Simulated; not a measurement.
## Na on a Zn site in ZnS, calculated

All numbers are calculated (PBE, collinear spin where a state has unpaired electrons to hold, no spin-orbit coupling; PAW set soft_2, 420 eV, k-mesh 2×2×2 shifted by half a step), not measured.

The relaxed host crystal (Kohn–Sham gap 2.02 eV over the whole zone):

```
Zn S
1.0
     0.00000    2.72118    2.72118
     2.72118    0.00000    2.72118
     2.72118    2.72118    0.00000
Zn S
1 1
Direct
  0.00000 0.00000 0.00000
  0.25000 0.25000 0.25000
```

Supercell of 32 atoms, rows of the matrix [[1,1,1],[1,-3,1],[1,1,-3]] times the cell vectors; Na on a Zn site at (0.000, 0.000, 0.000) in fractions of the cell above. Atoms are relaxed at the host's cell; charged cells sit in a uniform background.

Distances from the Na atom (Å), by shell of the perfect crystal:

```
shell  perfect crystal  charge 0  charge -1
  4 S             2.36      2.59       2.57
```

```
charge  moment of the cell (μB)  moment on Na (μB)  gap of the cell on the mesh (eV)                                carriers
     0                     1.00               0.01                              0.00  in a band of the host or near its edge
    -1                     0.00               0.00                              3.47                       none in the bands
```

On this mesh the host's own supercell has a gap of 3.59 eV.

Question: What do these numbers say about the valence and the carriers?

Answer: At charge 0 a carrier lies in a band of the host or at its edge (levels aligned by the semicore states), so it isn't shown to be bound to the defect (semilocal functionals spread carriers too far and can miss a bound one), and no level is taken from that state.

Question: Where are the charge-transition levels, and which charge is stable?

Answer: No transition between neighbouring charges can be given. Lowest charge for a Fermi level at mid gap: -1, at the conduction band bottom: -1 (among the charges 0, -1). With the Fermi level at the valence band top the state -1 costs 1.52 eV, and 0.51 eV with the Fermi level at mid gap, which lies 1.01 eV above the valence band top; atoms are taken from and to the elements' standard states.

No formation energy is given for the neutral state, since the neutral cell holds a carrier in a band.

Caveats: semilocal functionals make gaps too small, which shifts levels too; small supercell, so energies and levels can be off by tenths of an eV; the atoms kept the symmetry of the start, so a distorted state could lie lower; the program doubts the potential alignment, as is usual in cells this small.

Timing: 6 of the runs behind this needed 1.2 to 72 s of wall time each (median 7.6 s), on 8 threads of Arm Neoverse V1. Of these: PBE cell relaxation (2 atoms), 2.2 s; PBE phonon run, 7.3 s; PBE single point (32 atoms), 7.9 s; PBE relaxation (2 runs, 32 atoms), 28 to 72 s each. Launch command: `dft run input.yaml --threads 8 --pin off --max-ram 16384MiB --backend cpu --events-out ev --progress --plain --runs-dir out`. Each time covers all that its run computed. The machines were shared with other jobs. The program was a development build.
